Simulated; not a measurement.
## Calculated coordination and 17O quadrupole coupling for Li2Ti2O5

Cell: a computed structure from the Materials Project (it need not be an observed phase).

Space group Ccc2 (No. 37); a = 6.1782, b = 15.8131, c = 5.2471 Å.

| site | Wyckoff | site symmetry | x | y | z |
| --- | --- | --- | --- | --- | --- |
| Li | 8d | 1 | 0.3517 | 0.0554 | 0.6406 |
| Ti | 8d | 1 | 0.1563 | 0.8572 | 0.6403 |
| O9 | 4c | ..2 | 0.7500 | 0.2500 | 0.5655 |
| O10 | 8d | 1 | 0.3409 | 0.0667 | 0.0252 |
| O12 | 8d | 1 | 0.3841 | 0.6253 | 0.9886 |

One atom of each set is listed; the run and its k-mesh use a cell of 18 atoms with edges of 8.49, 8.49, 5.25 Å.

All values are calculated (DFT, PBE, plane waves and PAW, scalar-relativistic, 420 eV cutoff, Γ-centred 4×4×4 k-points, Fermi–Dirac smearing 0.02 eV), not measured.

Q(17O) = -25.58 mb.

Question: Rank these O sites by |C_Q|, smallest first.
A. O9: 2 Ti at 1.83 Å, angle 155°
B. O10: 1 Ti at 1.76 Å, 3 Li at 2.00–2.03 Å; also 1 Li at 3.23 Å
C. O12: 2 Ti at 1.87–1.88 Å, 1 Li at 2.00 Å

Answer: B (0.332 MHz, η = 0.41), A (1.14 MHz, η = 0.64), C (1.29 MHz, η = 0.62).

At O9 V_zz runs parallel to the line that joins its two neighbours (within 6°). Like point charges on the first shell alone (each adding as 1/d³) would give another order (O10 < O12 < O9): the kind of neighbour, the covalent part of each bond and the atoms beyond the first shell count as well.

The largest force is 0.3 eV/Å, so the atoms aren't at the calculated equilibrium and relaxing them would move these values.

Cost: the run behind this (18 atoms in its input) took 61 s of wall time on one thread of Arm Neoverse V1. Command: `dft run input.yaml --threads 1 --pin off --max-ram 2560MiB --backend cpu --events-out ev --progress --plain --runs-dir out`. The host was shared, and the program was a development build.
